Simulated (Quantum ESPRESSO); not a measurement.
Here is a Quantum ESPRESSO 7.5 calculation.

The input pw.in:

```
&CONTROL
  calculation = 'scf'
  prefix = 'pwscf'
  outdir = './tmp'
  pseudo_dir = './pseudo'
  tprnfor = .true.
  tstress = .true.
  disk_io = 'low'
/
&SYSTEM
  ibrav = 0
  nat = 2
  ntyp = 2
  ecutwfc = 55
  ecutrho = 440
  nbnd = 22
  occupations = 'smearing'
  smearing = 'fd'
  degauss = 0.00367493
  nspin = 2
  starting_magnetization(1) = 0.25
  starting_magnetization(2) = 0
/
&ELECTRONS
  conv_thr = 4d-10
  electron_maxstep = 120
  mixing_beta = 0.3
/
ATOMIC_SPECIES
Dy   162.5000 Dy.paw.z_20.atompaw.wentzcovitch.v1.2.upf
As    74.9216 As.pbe-n-rrkjus_psl.0.2.UPF
CELL_PARAMETERS angstrom
   0.0000000000    2.8900000000    2.8900000000
   2.8900000000    0.0000000000    2.8900000000
   2.8900000000    2.8900000000    0.0000000000
ATOMIC_POSITIONS crystal
Dy     0.0000000000    0.0000000000    0.0000000000
As     0.5000000000    0.5000000000    0.5000000000
K_POINTS automatic
8 8 8 0 0 0
```

File pp_density.in:

```
&INPUTPP
  prefix = 'pwscf'
  outdir = './tmp'
  filplot = 'density.dat'
  plot_num = 0
/
&PLOT
  nfile = 1
  filepp(1) = 'density.dat'
  iflag = 3
  output_format = 6
  fileout = 'density.cube'
/
```

The input pp_potential.in:

```
&INPUTPP
  prefix = 'pwscf'
  outdir = './tmp'
  filplot = 'potential.dat'
  plot_num = 11
/
&PLOT
  nfile = 1
  filepp(1) = 'potential.dat'
  iflag = 3
  output_format = 6
  fileout = 'potential.cube'
/
```

File pp_spin.in:

```
&INPUTPP
  prefix = 'pwscf'
  outdir = './tmp'
  filplot = 'spin.dat'
  plot_num = 6
/
&PLOT
  nfile = 1
  filepp(1) = 'spin.dat'
  iflag = 3
  output_format = 6
  fileout = 'spin.cube'
/
```

Potentials or basis: SSSP 1.3 efficiency PBE.

Launch:

```sh
$ OMP_NUM_THREADS=1 pw.x -in pw.in > pw.out
$ OMP_NUM_THREADS=1 pp.x -in pp_density.in > pp_density.out
$ OMP_NUM_THREADS=1 pp.x -in pp_potential.in > pp_potential.out
$ OMP_NUM_THREADS=1 pp.x -in pp_spin.in > pp_spin.out
```

Problem. Estimate the net moment.

Solution. 4.92 μB per cell.

Problem. Estimate the band gap on the k mesh.

Solution. None (metal or under the smearing width).

Problem. Predict the pressure.

Solution. 2.5 GPa.

Problem. Predict the site moments.

Solution. Dy +4.81; As +0.01 μB.

Caveat: the magnetic or orbital state may not be the lowest; spin-orbit coupling is left out, which moves the levels of the heavy elements; without U or exact exchange the f levels are misplaced, which can close gaps and shift moments and volumes. The state reached can hang on the start; a lower one may exist.

The PBE single point behind this (2 atoms in its input) took 2.6 min of wall time on one thread of Arm Neoverse V1. The host was shared with other jobs.
